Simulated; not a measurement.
Al2Si2H4O9 — quadrupolar parameters

The cell is a computed structure from the Materials Project (it need not be an observed phase).

Space group Cc (No. 9); a = 5.2152, b = 9.0575, c = 14.5899 Å, β = 96.42°.

| site | Wyckoff | site symmetry | x | y | z |
| --- | --- | --- | --- | --- | --- |
| Al1 | 4a | 1 | 0.5856 | 0.7545 | 0.2692 |
| Al3 | 4a | 1 | 0.5799 | 0.4190 | 0.2709 |
| Si5 | 4a | 1 | 0.4865 | 0.9010 | 0.4606 |
| Si7 | 4a | 1 | 0.5000 | 0.5727 | 0.4613 |
| H9 | 4a | 1 | 0.5071 | 0.1831 | 0.3460 |
| H11 | 4a | 1 | 0.7039 | 0.2589 | 0.1417 |
| H13 | 4a | 1 | 0.6914 | 0.9476 | 0.1482 |
| H15 | 4a | 1 | 0.2182 | 0.0830 | 0.1436 |
| O17 | 4a | 1 | 0.5399 | 0.7378 | 0.5081 |
| O19 | 4a | 1 | 0.2424 | 0.9719 | 0.5084 |
| O21 | 4a | 1 | 0.7343 | 0.0059 | 0.4950 |
| O23 | 4a | 1 | 0.4205 | 0.8907 | 0.3497 |
| O25 | 4a | 1 | 0.4948 | 0.5822 | 0.3502 |
| O27 | 4a | 1 | 0.4143 | 0.2767 | 0.3439 |
| O29 | 4a | 1 | 0.2571 | 0.7808 | 0.2063 |
| O31 | 4a | 1 | 0.7557 | 0.8940 | 0.2034 |
| O33 | 4a | 1 | 0.1738 | 0.0855 | 0.2065 |

One atom of each set is listed; the run and its k-mesh use a cell of 34 atoms with edges of 5.23, 5.23, 14.59 Å.

Level of theory: DFT, PBE, plane waves and PAW, scalar-relativistic, 420 eV cutoff, Γ-centred 5×5×2 k-points, Fermi–Dirac smearing 0.02 eV.

V_zz is the principal component of the electric field gradient with the largest magnitude, η = (V_xx − V_yy)/V_zz and C_Q = eQV_zz/h.

²⁷Al: I = 5/2, Q = 146.6 mb; ²H: I = 1, Q = 2.858 mb; ¹⁷O: I = 5/2, Q = -25.58 mb. Quadrupole moments are those of Pyykkö's year-2017 table.

(1) What field gradients does the calculation give at each kind of site?

Answers

(1) 

| site | atoms | first shell | V_xx, V_yy, V_zz (10²¹ V/m²) | η | C_Q (MHz) |
| --- | --- | --- | --- | --- | --- |
| Al1 | 2 | 6 O at 1.87–2.04 Å | 0.023, 1.02, -1.04 | 0.96 | -3.70 |
| Al3 | 2 | 6 O at 1.87–2.02 Å | 0.018, 0.87, -0.89 | 0.96 | -3.15 |
| Si5 | 2 | 4 O at 1.62–1.65 Å | 0.33, 1.03, -1.36 | 0.52 | – |
| Si7 | 2 | 4 O at 1.62–1.65 Å | 0.34, 0.91, -1.25 | 0.46 | – |
| H9 | 2 | 1 O at 0.97 Å | -1.96, -2.16, 4.12 | 0.05 | 0.285 |
| H11 | 2 | 1 O at 0.97 Å; also 1 O at 2.04 Å | -1.90, -2.13, 4.03 | 0.06 | 0.279 |
| H13 | 2 | 1 O at 0.97 Å; also 1 O at 2.31 Å | -2.04, -2.31, 4.35 | 0.06 | 0.300 |
| H15 | 2 | 1 O at 0.97 Å; also 1 O at 2.05 Å | -1.92, -2.16, 4.07 | 0.06 | 0.282 |
| O17 | 2 | 2 Si at 1.64–1.65 Å, angle 129°; also 1 H at 2.04 Å | -1.62, -6.69, 8.30 | 0.61 | -5.14 |
| O19 | 2 | 2 Si at 1.65 Å, angle 129°; also 1 H at 2.05 Å | -1.58, -6.68, 8.26 | 0.62 | -5.11 |
| O21 | 2 | 2 Si at 1.64 Å, angle 142° | -3.17, -5.98, 9.16 | 0.31 | -5.66 |
| O23 | 2 | 1 Si at 1.62 Å, 2 Al at 1.97–2.02 Å | -0.017, -5.77, 5.78 | 0.99 | -3.58 |
| O25 | 2 | 1 Si at 1.62 Å, 2 Al at 1.96–2.04 Å | 0.023, 5.82, -5.84 | 0.99 | 3.61 |
| O27 | 2 | 1 H at 0.97 Å, 2 Al at 1.94 Å | -3.00, -9.17, 12.16 | 0.51 | -7.52 |
| O29 | 2 | 1 H at 0.97 Å, 2 Al at 1.87 Å | -2.04, -10.28, 12.32 | 0.67 | -7.62 |
| O31 | 2 | 1 H at 0.97 Å, 2 Al at 1.87 Å | -2.46, -10.47, 12.93 | 0.62 | -8.00 |
| O33 | 2 | 1 H at 0.97 Å, 2 Al at 1.87 Å | -1.96, -10.37, 12.34 | 0.68 | -7.63 |

At H9, H11, H13 and H15 V_zz points along its bond to O (within 2°) in each case. At O27, O29, O31 and O33 V_zz points along its shortest bond, to H (within 6°) in each case. At O17, O19 and O21 V_zz runs parallel to the line that joins its two neighbours (within 2°) in each case.

Si has no stable isotope with a ground-state quadrupole moment in the table, so no C_Q is given.

Where η is near 1 the sign of V_zz means little.

The run took 2.5 min of wall time (2.5 min of CPU time) and 0.81 GiB at its peak, on 1 thread of Arm Neoverse V1 (aarch64; 8 cores open to the job, memory cap 2.5 GiB, no GPU), a shared host with a load of 0.5 a core.
